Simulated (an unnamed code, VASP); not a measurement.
**One calculation of Cu2O (Cuprite), two programs**

```
Cu O
1.0
     4.26000    0.00000    0.00000
     0.00000    4.26000    0.00000
     0.00000    0.00000    4.26000
Cu O
4 2
Cartesian
  3.1950 1.0650 3.1950
  3.1950 3.1950 1.0650
  1.0650 3.1950 3.1950
  1.0650 1.0650 1.0650
  2.1300 2.1300 2.1300
  0.0000 0.0000 0.0000
```

Alike in both runs: task single point; functional PBE; k mesh 6 × 6 × 6; occupations gaussian, width 0.012 eV; no spin polarisation.

|  | VASP | unnamed code |
| --- | --- | --- |
| version | VASP 6.6.1 | unnamed code |
| potentials or method | VASP PAW PBE potentials, release 64 (Cu, O) | unnamed-code PAW |
| plane-wave cutoff (eV) | 520 | 420 |
| valence electrons in the cell | 56 | 88 |

```csv
,VASP,unnamed code,unnamed code less VASP
gap on the k mesh at the Fermi level (eV),0.54,0.53,-0.005
least direct gap on the mesh (eV),0.54,0.53,-0.005
pressure (GPa),4.0,3.2,-0.78
```

The two sets of potentials don't hold the same shells in valence.

Caveats: the pressure holds a Pulay correction of +0.4 GPa for the finite cutoff (unnamed code). A k mesh can miss the band edges.

Cost of the runs:

- unnamed code: 6.1 s of wall time on 2 threads of an Intel Xeon at 2.5 GHz (Skylake/Cascade Lake), started by `dft run input.yaml --threads 2 --pin off --max-ram 5632MiB --backend cpu --events-out ev --progress --plain --runs-dir out`.

Each run was timed once on a host shared with other jobs, which can slow it. A time includes anything else that the run computed. The unnamed code was a development build.
